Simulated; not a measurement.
The system is YbP.

```
Yb P
1.0
     0.00000    2.77575    2.77575
     2.77575    0.00000    2.77575
     2.77575    2.77575    0.00000
Yb P
1 1
Direct
  0.50000 0.50000 0.50000
  0.00000 0.00000 0.00000
```

Base run:

| Quantity | Value |
| --- | --- |
| Program | unnamed code |
| Functional | PBEsol |
| Potentials or basis | built-in PAW |
| Cutoff | 420 eV |
| Density cutoff | 1680 eV |
| k mesh | 8 × 8 × 8 |
| Occupations | fermi-dirac, width 0.05 eV |
| Spin | collinear spin, ferromagnetic start |
| Starting moments | [1.0, 0.0] μB |
| Hubbard terms | Yb f U = 5 eV |

Its results: band gap on the k mesh none (metal or under the smearing width); pressure 1.5 GPa; net moment 0.00 μB per cell.

**Question.** The run is repeated on the same cell with these changes: hubbard terms from Yb f U = 5 eV to Yb f U = 8 eV. What comes out?

**Answer.** Band gap on the k mesh none (metal or under the smearing width); pressure 3.2 GPa; net moment 0.00 μB per cell.

Caveats: the magnetic or orbital state may not be the lowest; spin-orbit coupling is left out, which moves the levels of the heavy elements; the PAW data sets come from PBE, with cores solved anew for the run's functional, which leaves a small shift of forces and pressure; the density of states is complete only up to the lowest level of the last band computed.

Not every run made on this cell is shown here.

Run times: of two timed runs behind this (inputs of 2 atoms), the shorter needed 32 s of wall time and the longer 33 s, on 2 threads of Arm Neoverse V1. Launch command: `dft run input.yaml --threads 2 --pin off --max-ram 5632MiB --backend cpu --events-out ev --progress --plain --runs-dir out`. The hosts were shared, and the program was a development build.
